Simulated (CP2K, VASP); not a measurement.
## In: equilibrium volume by level of theory

Symmetry: I4/mmm, No. 139, tetragonal system. Conventional cell: a = 3.251 Å, b = 3.251 Å, c = 4.947 Å, α = 90.00°, β = 90.00°, γ = 90.00°. Around In (site symmetry 4/mmm) lie 12 In at 3.25 to 3.38 Å.

```csv
rung,level,program and potentials,cutoff (eV),k mesh,smearing,equilibrium volume (Å³/atom),notes
GGA + dispersion,PBE+D3(BJ),"VASP, PBE PAW files In_d, 600 eV",600,10 × 10 × 10,fermi-dirac 0.05,26.04,-
GGA,PBEsol,"CP2K, POTENTIAL_UZH In GTH-PBE-q13; TZVP-MOLOPT-PBE-GTH basis",-,9 × 9 × 9,fermi-dirac 0.01,25.89,atomic basis; potentials made for PBE
meta-GGA,LAK,"VASP, PBE PAW files In_d, 600 eV",600,11 × 11 × 11,methfessel-paxton 0.1,29.04,potentials made for PBE
meta-GGA,r2SCAN,"VASP, PBE PAW files In_d, 600 eV",600,11 × 11 × 11,methfessel-paxton 0.1,26.32,potentials made for PBE
meta-GGA + dispersion,r2SCAN+rVV10,"VASP, PBE PAW files In_d, 600 eV",600,11 × 11 × 11,methfessel-paxton 0.1,25.79,potentials made for PBE
```

Task: relaxation of cell and atoms. All rows: no spin polarisation. Smearing widths are in eV. For a metal such meshes aren't converged. Meshes differ between rows, which moves values too. Meshes are those of the run's cell of 1 atom unless a note names another. Relaxations start from the cell shown or near it and stop with a little pressure left. Runs on faulty files, with rough fits or with known faults for this quantity aren't shown. No row holds spin-orbit coupling.

By rung: GGA + dispersion 26.04; meta-GGA 26.32 to 29.04; meta-GGA + dispersion 25.79; GGA in atomic bases 25.89 (Å³/atom).

Four of the five volumes fall between 25.79 and 26.32 Å³/atom, close to the known volume of indium, while LAK stands apart at 29.04 Å³/atom, clearly too large. r2SCAN shares its potentials, mesh and smearing with LAK and shows no such expansion, so the excess comes from LAK itself or its pairing with these potentials, probably through exchange that binds the delocalised s and p electrons too weakly. Indium is a soft metal with a shallow energy curve around equilibrium, so a modest change in the balance of cohesion and repulsion moves the volume noticeably. The cleanest comparison is r2SCAN with and without rVV10: the added attraction between polarisable ion cores contracts the lattice from 26.32 to 25.79 Å³/atom. The closeness of PBEsol to PBE+D3(BJ) doesn't show that dispersion is unimportant, since PBEsol shortens bonds through its weaker gradient dependence instead. Agreement in volume also leaves open whether the functionals reproduce the axial ratio, and with it the tetragonal distortion.

Timing: PBEsol cell relaxation in CP2K, 8.1 min on one thread. Time covers all that its run computed. The hosts were shared with other jobs.
